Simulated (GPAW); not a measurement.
# NbRu (Pm-3m) in GPAW: optical spectrum with PBE

Aim: the optical spectrum of NbRu with PBE.

All numbers are computed with GPAW 26.7.0; they aren't measurements. Logs are shortened: lines on timing, memory, paths and dates and some standing lists are left out, and cuts for length are marked. The log counts tension as positive stress, the text compression.

## Step 1: The structure

The structure is cubic, space group Pm-3m (No. 221). The conventional cell has a = 3.141 Å, b = 3.141 Å, c = 3.141 Å, α = 90.00°, β = 90.00°, γ = 90.00°. Around Ru (site symmetry m-3m) lie 8 Nb at 2.72 Å. Around Nb (site symmetry m-3m) lie 8 Ru at 2.72 Å.

## Step 2: Optical spectrum, PBE

The input, run.py:

```python
from ase.dft.bandgap import bandgap
from ase.io import read, write
from gpaw import GPAW, PW
from gpaw.response.df import DielectricFunction

atoms = read('POSCAR')

calc = GPAW(mode=PW(500),
            xc='PBE',
            kpts={'size': (7, 7, 7), 'gamma': True},
            occupations={'name': 'fermi-dirac', 'width': 0.05},
            nbands=28,
            convergence={'density': 1e-06},
            maxiter=150,
            txt='gpaw.txt')
atoms.calc = calc
energy = atoms.get_potential_energy()
calc.write('gs.gpw')
write('result.traj', atoms)
print(f'Energy: {energy:.6f} eV')
print('Fermi level:', round(calc.get_fermi_level(), 4), 'eV')
print(f'Gap: {bandgap(calc)[0]:.4f} eV, direct: {bandgap(calc, direct=True)[0]:.4f} eV')

dense = calc.fixed_density(kpts={'size': (21, 21, 21), 'gamma': True},
                           nbands=41, convergence={'bands': 35, 'eigenstates': 1e-7},
                           update_fermi_level=True, txt='dense.txt')
dense.write('dense.gpw', mode='all')

df = DielectricFunction('dense.gpw', frequencies={'type': 'nonlinear', 'domega0': 0.05, 'omega2': 10},
                        eta=0.1, ecut=50, nbands=35, rate='eta', txt='df.txt')
for direction in ['x']:
    df.get_dielectric_function(xc='RPA', direction=direction, filename=f'df_{direction}.csv')
```

The input, POSCAR:

```
NbRu
1.0
    3.1409676979      0.0000000000      0.0000000000
    0.0000000000      3.1409676979      0.0000000000
    0.0000000000      0.0000000000      3.1409676979
Ru Nb
1 1
Direct
    0.5000000000      0.5000000000      0.5000000000
    0.0000000000      0.0000000000      0.0000000000
```

Potentials or basis: GPAW PAW data sets (gpaw-data 1.2.1), pw.

Run with:

```
$ OMP_NUM_THREADS=1 python run.py
```

gpaw.txt:

```text
__  _  _
 | _ |_)|_||  |
 |__||  | ||/\| - 26.7.0

Input parameters:
  mode=PW(ecut=500.0),
  convergence={'density': 1e-06},
  kpts=MonkhorstPack(size=(7, 7, 7), gamma=True),
  maxiter=150,
  nbands=28,
  occupations=Occupations(name='fermi-dirac', width=0.05),
  xc=XC(name='PBE')

Diagonalizing LCAO Hamiltonian
Converting LCAO to pw mode
   .-------.
  /|       |
 * |       |
 | |  Ru   |
 | .-------.
 |/       /
 Nb------*

Atoms  # Å, Bohr magnetons
|   | symbol |        x |        y |        z |    initial magnetic moments |
|---|--------|----------|----------|----------|-----------------------------|
| 0 |     Ru | 1.570484 | 1.570484 | 1.570484 | ( 0.0000,  0.0000,  0.0000) |
| 1 |     Nb | 0.000000 | 0.000000 | 0.000000 | ( 0.0000,  0.0000,  0.0000) |

Unit cell  # Å
| periodic |        x |        y |        z |  lengths |    angles |
|----------|----------|----------|----------|----------|-----------|
|      yes | 3.140968 | 0.000000 | 0.000000 | 3.140968 | 90.000000 |
|      yes | 0.000000 | 3.140968 | 0.000000 | 3.140968 | 90.000000 |
|      yes | 0.000000 | 0.000000 | 3.140968 | 3.140968 | 90.000000 |

Number of symmetries: 48
Symmetry operations  # r_c * U_cc + t_c -> r_c
|    | kind |            matrix            |
|----|------|------------------------------|
|  0 |  E   |  1, 0, 0,  0, 1, 0,  0, 0, 1 |
|  1 |  σ   |  1, 0, 0,  0, 1, 0,  0, 0,-1 |
|  2 |  σ   |  1, 0, 0,  0, 0, 1,  0, 1, 0 |
|  3 |  C4  |  1, 0, 0,  0, 0, 1,  0,-1, 0 |
|  4 |  C4  |  1, 0, 0,  0, 0,-1,  0, 1, 0 |
|  5 |  σ   |  1, 0, 0,  0, 0,-1,  0,-1, 0 |
|  6 |  σ   |  1, 0, 0,  0,-1, 0,  0, 0, 1 |
|  7 |  C2  |  1, 0, 0,  0,-1, 0,  0, 0,-1 |
|  8 |  σ   |  0, 1, 0,  1, 0, 0,  0, 0, 1 |
|  9 |  C2  |  0, 1, 0,  1, 0, 0,  0, 0,-1 |
| 10 |  C3  |  0, 1, 0,  0, 0, 1,  1, 0, 0 |
| 11 |  S6  |  0, 1, 0,  0, 0, 1, -1, 0, 0 |
| 12 |  S6  |  0, 1, 0,  0, 0,-1,  1, 0, 0 |
| 13 |  C3  |  0, 1, 0,  0, 0,-1, -1, 0, 0 |
| 14 |  C4  |  0, 1, 0, -1, 0, 0,  0, 0, 1 |
| 15 |  S4  |  0, 1, 0, -1, 0, 0,  0, 0,-1 |
| 16 |  C3  |  0, 0, 1,  1, 0, 0,  0, 1, 0 |
| 17 |  S6  |  0, 0, 1,  1, 0, 0,  0,-1, 0 |
| 18 |  σ   |  0, 0, 1,  0, 1, 0,  1, 0, 0 |
| 19 |  C4  |  0, 0, 1,  0, 1, 0, -1, 0, 0 |
| 20 |  C2  |  0, 0, 1,  0,-1, 0,  1, 0, 0 |
| 21 |  S4  |  0, 0, 1,  0,-1, 0, -1, 0, 0 |
| 22 |  S6  |  0, 0, 1, -1, 0, 0,  0, 1, 0 |
| 23 |  C3  |  0, 0, 1, -1, 0, 0,  0,-1, 0 |
| 24 |  S6  |  0, 0,-1,  1, 0, 0,  0, 1, 0 |
| 25 |  C3  |  0, 0,-1,  1, 0, 0,  0,-1, 0 |
| 26 |  C4  |  0, 0,-1,  0, 1, 0,  1, 0, 0 |
| 27 |  σ   |  0, 0,-1,  0, 1, 0, -1, 0, 0 |
| 28 |  S4  |  0, 0,-1,  0,-1, 0,  1, 0, 0 |
| 29 |  C2  |  0, 0,-1,  0,-1, 0, -1, 0, 0 |
| 30 |  C3  |  0, 0,-1, -1, 0, 0,  0, 1, 0 |
| 31 |  S6  |  0, 0,-1, -1, 0, 0,  0,-1, 0 |
| 32 |  C4  |  0,-1, 0,  1, 0, 0,  0, 0, 1 |
| 33 |  S4  |  0,-1, 0,  1, 0, 0,  0, 0,-1 |
| 34 |  S6  |  0,-1, 0,  0, 0, 1,  1, 0, 0 |
| 35 |  C3  |  0,-1, 0,  0, 0, 1, -1, 0, 0 |
| 36 |  C3  |  0,-1, 0,  0, 0,-1,  1, 0, 0 |
| 37 |  S6  |  0,-1, 0,  0, 0,-1, -1, 0, 0 |
| 38 |  σ   |  0,-1, 0, -1, 0, 0,  0, 0, 1 |
| 39 |  C2  |  0,-1, 0, -1, 0, 0,  0, 0,-1 |
| 40 |  σ   | -1, 0, 0,  0, 1, 0,  0, 0, 1 |
| 41 |  C2  | -1, 0, 0,  0, 1, 0,  0, 0,-1 |
| 42 |  C2  | -1, 0, 0,  0, 0, 1,  0, 1, 0 |
| 43 |  S4  | -1, 0, 0,  0, 0, 1,  0,-1, 0 |
| 44 |  S4  | -1, 0, 0,  0, 0,-1,  0, 1, 0 |
| 45 |  C2  | -1, 0, 0,  0, 0,-1,  0,-1, 0 |
| 46 |  C2  | -1, 0, 0,  0,-1, 0,  0, 0, 1 |
| 47 |  i   | -1, 0, 0,  0,-1, 0,  0, 0,-1 |

BZ-sampling:
  Number of BZ points: 343
  Number of IBZ points: 20

  Monkhorst-Pack size: [7, 7, 7]
  Monkhorst-Pack shift: [0, 0, 0]

K-points  # in reciprocal-cell coordinates
|     |                                coordinates |     weight |
|-----|--------------------------------------------|------------|
|   0 | (  0.00000000,   0.00000000,   0.00000000) | 0.00291545 |
|   1 | (  0.14285714,   0.00000000,   0.00000000) | 0.01749271 |
|   2 | (  0.14285714,   0.14285714,   0.00000000) | 0.03498542 |
|   3 | (  0.14285714,   0.14285714,   0.14285714) | 0.02332362 |
|   4 | (  0.28571429,   0.00000000,   0.00000000) | 0.01749271 |
|   5 | (  0.28571429,   0.14285714,   0.00000000) | 0.06997085 |
|   6 | (  0.28571429,   0.14285714,   0.14285714) | 0.06997085 |
|   7 | (  0.28571429,   0.28571429,   0.00000000) | 0.03498542 |
|   8 | (  0.28571429,   0.28571429,   0.14285714) | 0.06997085 |
|   9 | (  0.28571429,   0.28571429,   0.28571429) | 0.02332362 |
| ... |                                            |            |
|  19 | (  0.42857143,   0.42857143,   0.42857143) | 0.02332362 |

Plane wave coefficients: 808
Cutoff: 500.0 eV

Spin-components: 1 (collinear spins)
Bands:           28
Projectors:      12
Spin-degeneracy: 2
Datatype:        complex128

Parallelization:
  kpt:    1
  domain: 1
  band:   1

Density:
  Valence electrons: 29.0
  Components: 1
  Grid points: [18 18 18]
  Charge: 0.0  # |e|

Potential:
  Grid points: [18 18 18]

species:
  Ru:
    name:    Ruthenium
    Z:       44.0
    valence: 16
    core:    28
    charge:  0.0  # [|e|]
    compensation charges:
      type: gauss
      rc: 0.39  # [Å]
      lmax: 2
    cutoffs:
      filter: 2.16  # [Å]
      core: 1.30  # [Å]
    projectors
    | kind |    occ | energy [eV] | rcut [Å] |
    |------|--------|-------------|----------|
    |   4s |  2.000 |     -76.316 |    1.281 |
    |   5s |  1.000 |      -4.236 |    1.281 |
    |   4p |  6.000 |     -46.423 |    1.286 |
    |   5p |  0.000 |      -0.913 |    1.286 |
    |   4d |  7.000 |      -5.203 |    1.254 |
    |    d |        |      22.008 |    1.254 |

    Using partial waves for Ru as LCAO basis

  Nb:
    name:    Niobium
    Z:       41.0
    valence: 13
    core:    28
    charge:  0.0  # [|e|]
    compensation charges:
      type: gauss
      rc: 0.40  # [Å]
      lmax: 2
    cutoffs:
      filter: 2.35  # [Å]
      core: 1.51  # [Å]
    projectors
    | kind |    occ | energy [eV] | rcut [Å] |
    |------|--------|-------------|----------|
    |   4s |  2.000 |     -58.361 |    1.323 |
    |   5s |  1.000 |      -3.980 |    1.323 |
    |   4p |  6.000 |     -34.526 |    1.323 |
    |   5p |  0.000 |      -1.111 |    1.323 |
    |   4d |  4.000 |      -3.041 |    1.244 |
    |    d |        |      24.171 |    1.244 |

    Using partial waves for Nb as LCAO basis

Reference energy: -227151.272772  # eV

eigensolver:
  PPCG
  Converge bands: occupied
  niter=2

density mixing:
  MSR1-Mixer
  Pratt-step length: 0.05
  Maximum mixing coefficient: 0.75
  Old densities: 10
  SVD Regularization: 0.005
  Good broyden scale: 1.0
  Trust region scale: 1.0
  Backstep threshold: 4.0
  History deletion threshold: 6.0
  Fourier metric: weight=20.0, sigma=0.015

occupation numbers:
  Fermi-Dirac:
    width: 0.0500  # eV

poisson solver:
  ecut: 4000.0  # eV

xc functional:
  name: PBE with 2 nearest neighbor stencil

convergence criteria:
- Maximum integral of absolute [dens]ity change: 1e-06 electrons / valence electron
- Maximum [total energy] change in last 3 cyles: 0.0005 eV / valence electron
- Maximum integral of absolute [eigenst]ate change: 4e-08 eV^2 / valence electron
maximum number of iterations: 150

SCF iterations
|iter     | |      energy | eigst |  dens |
|---------|-|-------------|-------|-------|
|iter:   1| |  -21.580892 | +0.10 |       |
|iter:   2| |  -21.324929 | -2.61 | -1.05 |
|iter:   3| |  -20.313938 | -1.56 | -1.09 |
|iter:   4| |  -20.716107 | -2.05 | -1.45 |
|iter:   5| |  -20.159007 | -2.51 | -1.24 |
|iter:   6| |  -20.158718 | -4.08 | -2.12 |
|iter:   7| |  -20.158528c| -4.29 | -2.42 |
|iter:   8| |  -20.158567c| -6.15 | -3.37 |
|iter:   9| |  -20.158572c| -7.09 | -3.98 |
|iter:  10| |  -20.158575c| -7.81c| -4.65 |
|iter:  11| |  -20.158575c| -8.62c| -5.58 |
|iter:  12| |  -20.158575c| -9.40c| -5.94 |
|iter:  13| |  -20.158575c|-10.04c| -6.66c|

Converged in 13 steps
Energy contributions relative to reference atoms: (reference = -227151.272772)

Energy contributions:
  Kinetic:           0.614210
  Coulomb:          -8.499893
  Zero:             -0.260012
  External:          0.000000
  Xc:              -12.003003
  Entropy:          -0.019755
  Spinorbit:         0.000000
  ----------------------------
  Free energy:     -20.168453
  Extrapolated:    -20.158575

dipole moment: (-11.503770, -11.503770, -11.503770)  # |e|*Ang

Fermi level: 13.326
Eigenvalues  # (at kpt = [0.000, 0.000, 0.000])
| band index |      eig [eV] | occ [0-2] |
|------------|---------------|-----------|
|          0 |       -59.804 |     2.000 |
|        ... |               |           |
|          6 |       -18.111 |     2.000 |
|          7 |       -18.111 |     2.000 |
|          8 |         5.693 |     2.000 |
|          9 |         7.426 |     2.000 |
|         10 |         7.426 |     2.000 |
|         11 |        10.977 |     2.000 |
[... 8 lines left out ...]
|         20 |        22.002 |     0.000 |
|         21 |        22.002 |     0.000 |
|        ... |               |           |
|         27 |        32.916 |     0.000 |

No gap
No difference between direct/indirect transitions
# Writing to gs.gpw (mode='')
```

Wall time 4.3 min (1 thread of Arm Neoverse V1, shared host); peak memory 0.52 GiB.

Results:

- Free energy: -20.1685 eV
- Band gap on the k mesh: none (metal or under the smearing width)

Dielectric function (mean over the directions given):
```
energy (eV)  real part  imaginary part
       0.41    -111.28          203.18
       0.77     -46.48           52.40
       1.26      -7.18           27.80
       1.77       5.26           22.52
       2.30       5.82           32.18
       2.79      -2.17           24.21
       3.17      -2.58           19.40
       3.69      -2.71           19.54
       4.16      -7.29           16.60
       4.65      -4.80           15.29
       5.16      -7.92           12.87
       5.68      -9.51            9.46
       6.07      -7.63            6.16
       6.55      -5.87            5.43
       7.04      -6.18            3.96
       7.55      -4.95            2.50
       8.07      -3.49            1.72
       8.43      -2.75            1.55
       8.89      -2.21            1.68
       9.47      -1.60            1.21
       9.96      -0.90            0.99
      10.46      -0.19            1.47
      10.88      -0.19            1.72
      11.31       0.08            1.81
      11.85       0.05            2.03
      12.30      -0.10            2.17
      12.77      -0.08            2.27
      13.36      -0.24            1.95
      13.72      -0.37            1.94
      14.22      -0.34            1.82
      14.73      -0.33            1.74
      15.26      -0.29            1.77
      15.80      -0.20            1.58
      16.36      -0.07            1.64
      16.78      -0.33            1.74
      17.36      -0.32            1.31
      17.96      -0.23            1.56
      18.58      -0.65            1.47
      19.22      -0.66            0.93
      19.87      -0.37            0.75
```

Caveat: the intraband term hangs on this k mesh; the long-wavelength limit can be off by several per cent where d states take part; independent-particle spectra lack excitons.
